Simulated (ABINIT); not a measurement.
RbAu:

```xyz
2
Lattice="4.0980 0.0000 0.0000 0.0000 4.0980 0.0000 0.0000 0.0000 4.0980" Properties=species:S:1:pos:R:3 pbc="T T T"
Au    0.0000    0.0000    0.0000
Rb    2.0490    2.0490    2.0490
```

Base run:

```yaml
Program: ABINIT 10.8.3 (patched build)
Functional: PBEsol
Potentials_or_basis: PseudoDojo NC SR PBEsol v0.4.1 standard
Cutoff: 1034 eV
k_mesh: 7 × 7 × 7
Occupations: fermi-dirac, width 0.05 eV
Spin: no spin polarisation
```

Its results: pressure -0.8 GPa.

Question: The run is repeated on the same cell with these changes: functional from PBEsol to LDA; potentials or basis from PseudoDojo NC SR PBEsol v0.4.1 standard to JTH PAW LDA v2.0; cutoff from 1034 eV to 544 eV; valence electrons from 28 to 20. What comes out?

Answer: Pressure -2.2 GPa.

Not every run made on this cell is shown here.

Time and hardware: of two timed runs behind this (inputs of 2 atoms), the shorter took 12 s of wall time and the longer 31 s, on 4 MPI ranks of Intel Xeon 6975P-C (Granite Rapids). The hosts were shared with other jobs.
